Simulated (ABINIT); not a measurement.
YN:

```
Y N
1.0
     0.00000    2.64799    2.64799
     2.64799    0.00000    2.64799
     2.64799    2.64799    0.00000
Y N
1 1
Cartesian
  0.0000 0.0000 0.0000
  1.3240 1.3240 1.3240
```

The cell comes from a database or a generator and needn't be the stable form of this composition.

Base run:

```yaml
Program: ABINIT 10.8.3 (patched build)
Functional: LDA
Potentials_or_basis: JTH PAW LDA v2.0
Cutoff: 707 eV
k_mesh: 9 × 9 × 9
Occupations: fermi-dirac, width 0.05 eV
Spin: no spin polarisation
```

Its results: band gap on the k mesh 2.01 eV, indirect (least direct gap 2.22 eV).

Question: The run is repeated on the same cell with these changes: functional from LDA to TB-mBJ; cutoff from 707 eV to 844 eV; fine-grid cutoff from 1306.15 eV to 1442.2 eV. What comes out?

Answer: Band gap on the k mesh 3.53 eV, indirect (least direct gap 3.53 eV).

Caveats: the constant c of TB-mBJ comes from the pseudo density here, which moves gaps by up to 0.3 eV between sets of potentials (some runs).

A k mesh can miss the band edges.

Wall-clock times with 2 atoms in the input: LDA band structure, 31 s; TB-mBJ band structure, 4 min. They ran on one thread of AMD EPYC 9R45 (Zen 5). Launch command: `abinit run.abi > log 2>&1`. The times give a sense of scale, and aren't a controlled comparison. The hosts were shared with other jobs.
